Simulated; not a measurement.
SnSb, DFT, LDA, all-electron PAW with datasets made for the crystal, scalar-relativistic, run on 1 thread of Arm Neoverse V2 on a shared host.

The cell is COD entry 9008724, as deposited and not checked against the literature; nothing was relaxed. The listed cell was then made from it by scaling, straining or moving an atom.

Command: `dft run input.yaml --threads 1 --pin off --max-ram 3072MiB --backend cpu --events-out ev --progress --plain --runs-dir out`

```yaml
crystal:
  lattice:
    - [0.0, 3.0024314232, 3.0024314232]
    - [3.0024314232, 0.0, 3.0024314232]
    - [3.0024314232, 3.0024314232, 0.0]
  atoms:
    - { symbol: Sn, position: [0.0, 0.0, 0.0] }
    - { symbol: Sb, position: [0.5, 0.5, 0.5] }
kpoints:
  mp_grid: { grid: [9, 9, 9] }
scf:
  occupations: { method: fermi_dirac, width: 0.03 }
hamiltonian:
  xc: lda
  pseudopotentials: { kind: all_electron, datasets: crystal }
output:
  forces: true
  stress: true
  eigenvalues: true
  efg: { contact_densities: true }
```

Task: How large is the problem that the program sets up?

Result: 35 irreducible k-points, 459 plane waves at Γ, 19 bands.

Task: About how long does it take, and how much memory does it use?

Result: 5.8 s of wall time for 8 SCF iterations, with a peak of 0.41 GiB. Times on shared machines scatter by tens of per cent.

Task: And the same cell and mesh by frozen-core PAW, asked for forces, stress, eigenvalues, efg, on the same hardware?

Result: 3.9 s, peak memory 0.38 GiB.
